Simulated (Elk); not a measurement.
**Doping LaTe through the nuclear charge of Te**

In a virtual crystal each site holds one averaged atom with a fractional nuclear charge, a model of a random alloy or of doping without local disorder.

The cell is held:

```
cell (Å)
  0.0000 3.2180 3.2180
  3.2180 0.0000 3.2180
  3.2180 3.2180 0.0000
atom  nuclear charge  fractional position
  1  57.00  0.0000 0.0000 0.0000
  2  52.00  0.5000 0.5000 0.5000
```

The cell is entry 4344351 of the Crystallography Open Database, unrelaxed.

Level of theory: DFT with PBE, scalar-relativistic, in Elk 11.2.3 (with local patches); a Γ-centred 9×9×9 k mesh, Fermi–Dirac smearing of 0.054 eV, R·Kmax = 7.5, lmax = 8, sphere radii La 2.99, Te 2.78 bohr, no spin polarisation. all-electron APW+lo with Dirac cores.

Spin–orbit coupling is left out of the bands (the Dirac cores keep it), which matters for the heavy atoms. Elk's basis wasn't converged run by run.

Atom 2 changes charge, and the electrons follow. A fractional atom takes the basis of the next heavier element. The La 4d5/2 level counts as depth below the Fermi level (valence top where gapped). N(EF) comes from the interpolated density of states, gaps from the mesh and a band path.

| charges | gap (eV) | N(EF), interpolated DOS (states/eV/atom) | sphere electrons − Z, atom 2 | interstitial electrons | La 4d5/2 (eV) |
| --- | --- | --- | --- | --- | --- |
| 51.90 (Sb–Te) | 0.00 | 0.76 | -1.331 | 3.380 | ? |
| 52.00 (Te) | 0.00 | 0.82 | -1.338 | 3.381 | 96.53 |
| 52.10 (Te–I) | 0.00 | 0.86 | -1.345 | 3.381 | 96.55 |
| 52.15 (Te–I) | 0.00 | 0.88 | -1.348 | 3.381 | 96.56 |
| 52.20 (Te–I) | 0.00 | 0.88 | ? | 3.380 | 96.57 |
| host + 0.20 e on a uniform background | 0.00 | 0.88 | -1.307 | 3.482 | 96.52 |

(1) Fill in "sphere electrons − Z, atom 2" for the row "52.20 (Te–I)".

(2) Give the missing entry: row "51.90 (Sb–Te)", column "La 4d5/2 (eV)".

(3) Test the rigid-band picture on the row 51.90 (Sb–Te).

Answers

(1) -1.352.

(2) 96.50.

(3) It removes 0.10 electrons a cell. With a mean N(EF) of 1.57 states/eV a cell, rigid bands would move the Fermi level by -0.06 eV. The La 4d5/2 level deepens by -0.03 eV. The two needn't agree, since the added charge also shifts the potential at the watched atom.

Cost: 6 timed runs behind this (inputs of 2 atoms) took 20 to 22 s of wall time each (median 21 s), on one thread of Intel Xeon 6975P-C (Granite Rapids). Launch command: `OMP_NUM_THREADS=1 elk`. The machines were shared with other jobs, which can slow a run.
